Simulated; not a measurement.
The calculation used DFT PBE, scalar-relativistic, plane waves, PAW. All cells share a 420 eV cutoff and Γ-centred k meshes spaced about 0.3 Å⁻¹ or finer (0.25 for metals, 2π included). No spin polarisation.

Relaxed structures of CdIn2O4, with energies over the first row. Coordination counts O atoms around Cd and In (those within 1.25 times the shortest such distance or 1.15 times the sum of covalent radii, 1.27 where that leaves under three; a plus sign parts nearer from farther groups; a slash parts the counts of unlike sites).

```
#  form                       sites  V (Å³/atom)  coordination  ΔE (meV/atom)
1  Imma  Cd 4d; In 4e, 4a; O 8h, 8i         14.3  Cd 6, In 4/6              0
2  Cmcm  Cd 4c; In 8f; O 4c, 8f, 4b         13.0  Cd 2+4, In 6             18
3  R-3m      Cd 3a; In 6c; O 6c, 6c         15.0    Cd 6, In 5             77
4  P2/m  Cd 1b; In 1c, 1h; O 2m, 2n         14.6  Cd 2+4, In 6             79
```

A further structure, relaxed alike:

```
Cd In O
1.0
     0.00000    4.65808    4.65808
     4.65808    0.00000    4.65808
     4.65808    4.65808    0.00000
Cd In O
2 4 8
Cartesian
  4.6581 4.6581 4.6581
  6.9871 6.9871 6.9871
  3.4936 3.4936 1.1645
  3.4936 1.1645 3.4936
  1.1645 3.4936 3.4936
  1.1645 1.1645 1.1645
  3.3722 5.9439 5.9439
  5.9439 5.9439 3.3722
  5.9439 3.3722 5.9439
  3.3722 3.3722 3.3722
  8.2730 5.7013 5.7013
  5.7013 8.2730 5.7013
  5.7013 5.7013 8.2730
  8.2730 8.2730 8.2730
```

Q: Where does it fall in the ranking, and at what energy?

A: It is the lowest, 75 meV/atom below row 1, with space group Fd-3m (No. 227) and 14.4 Å³/atom; it is of the spinel type. Counting O atoms around Cd and In, this cell has Cd 4, In 6 and row 1 has Cd 6, In 4/6. Cd is surrounded by 4 O at 2.23 Å; In has 6 O at 2.21 Å; O is surrounded by 3 In at 2.21 Å and 1 Cd at 2.23 Å.

Trial moments fell under 0.15 μB along the way in Imma and R-3m; another start might hold them. With atoms moved at random, row 1, row 2 and the further cell came back. Row 3 and row 4 had no clear such test and can be saddle points. The further cell has the structure into which a cell as deposited in COD relaxes. Some candidate types were left out of the draw beforehand, so a known form may be missing.

Wall times, where recorded: PBE single point (4 runs, 7 to 14 atoms), 16 to 47 s each on one thread; PBE cell relaxation (6 runs, 7 to 14 atoms), 27 s to 8.6 min each on one thread; PBE phonon run, 6.1 min on 3 threads. They ran on Intel Xeon 6975P-C (Granite Rapids). Launch command of the longest: `dft run input.yaml --threads 1 --pin off --max-ram 2560MiB --backend cpu --events-out ev --progress --plain --runs-dir out`. This isn't a like-for-like benchmark. The hosts were shared, and the program was a development build.
